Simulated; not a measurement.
Level of theory: DFT PBE, scalar-relativistic, plane waves, PAW. Settings: cutoff 420 eV, Γ-centred meshes no coarser than 0.19 Å⁻¹ for metals and 0.3 Å⁻¹ for insulators (2π included), Gaussian smearing.

All energies are static (0 K, no zero-point motion). Larger cells and other orderings weren't all tried, so the list isn't exhaustive. No run is spin-polarised.

6 distinct structures were compared, and only named types are asked about.

(1) Which is lower for BaS, the zinc blende or the tungsten carbide structure, and by how much?

(2) Which is lower for BaS, the caesium chloride or the rock salt structure, and by how much?

(3) Which is lower for BaS, the rock salt or the tungsten carbide structure, and by how much?

Answers

(1) The tungsten carbide structure, by 92 meV/atom. It takes 32.8 Å³/atom against 43.5.

(2) The rock salt structure, by 210 meV/atom. It takes 33.2 Å³/atom against 28.3.

(3) The rock salt structure, by 137 meV/atom. It takes 33.2 Å³/atom against 32.8.

Time and hardware: 12 of the runs behind this (PBE cell relaxation) took 3.2 s to 1.8 min of wall time each (median 9.8 s), on 1 to 4 threads of Arm Neoverse V2 or Intel Xeon Platinum 8375C (Ice Lake), where recorded. Some hosts were shared, and the program was a development build.
